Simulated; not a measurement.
# MgSe under changes of volume

One of the cells (26.301 Å³/atom); the others are scaled copies at fixed shape and fractional positions:

```xyz
4
Lattice="4.2215 0.0000 0.0000 -2.1107 3.6559 0.0000 0.0000 0.0000 6.8167" Properties=species:S:1:pos:R:3 pbc="T T T"
Se    0.0000    2.4373    2.5678
Se    2.1107    1.2186    5.9761
Mg    0.0000    2.4373    6.8052
Mg    2.1107    1.2186    3.3969
```

The cell comes from a database or a generator and needn't be the stable form of this composition.

```yaml
Program: an electronic-structure code
Functional: r2SCAN
Potentials_or_basis: all-electron LAPW, scalar-relativistic
Cutoff: 204 eV (chosen from the basis error)
Basis_error_allowed: 0.002 eV/atom
k_mesh: 7 × 7 × 4
Occupations: fermi-dirac, width 0.05 eV
Spin: no spin polarisation
```

| volume (Å³/atom) | energy over the lowest point (meV/atom) | pressure (GPa) | gap on the mesh (eV) | largest force (eV/Å) |
| --- | --- | --- | --- | --- |
| 24.723 | ? | ? | ? | ? |
| 25.249 | 6.85 | 2.2 | 3.56 | 0.012 |
| 25.775 | 1.62 | 1.0 | 3.46 | 0.010 |
| 26.301 | 0.00 | 0.0 | 3.36 | 0.008 |
| 26.827 | 1.64 | -1.0 | 3.27 | 0.006 |
| 27.353 | 6.22 | -1.8 | 3.18 | 0.004 |
| 27.879 | 13.46 | -2.6 | 3.09 | 0.002 |

Task: What does the run at 24.723 Å³/atom give?

Result: Energy over the lowest point 16.03 meV/atom; pressure 3.5 GPa; gap on the mesh 3.66 eV; largest force 0.014 eV/Å.

Worked out: A Birch-Murnaghan fit of order 3 (a polynomial in V^(-2/3)) to the other rows has its minimum at 26.29 Å³/atom with B0 = V·E''(V) = 50 GPa and B' = 4.1 at fixed shape and positions, which overstates the stiffness. It gives 16.08 meV/atom at 24.723 Å³/atom, against the run's 16.03, and -dE/dV = 3.5 GPa, against 3.5. A straight line through the other rows of the gap, of slope -4.73 eV per unit of ln V (its deformation potential), extrapolates to 3.66 eV, against the run's 3.66.

Energies are extrapolated to zero smearing.

Spin-orbit coupling on Se is left out.

Run times: 7 timed runs behind this (r2SCAN single point; inputs of 4 atoms) needed 16 to 18 s of wall time each (median 16 s), on 2 threads of Arm Neoverse V2. Launch command: `dft run input.yaml --threads 2 --pin off --max-ram 6144MiB --backend cpu --events-out ev --progress --plain --runs-dir out`. The hosts were shared with other jobs. The program was a development build.
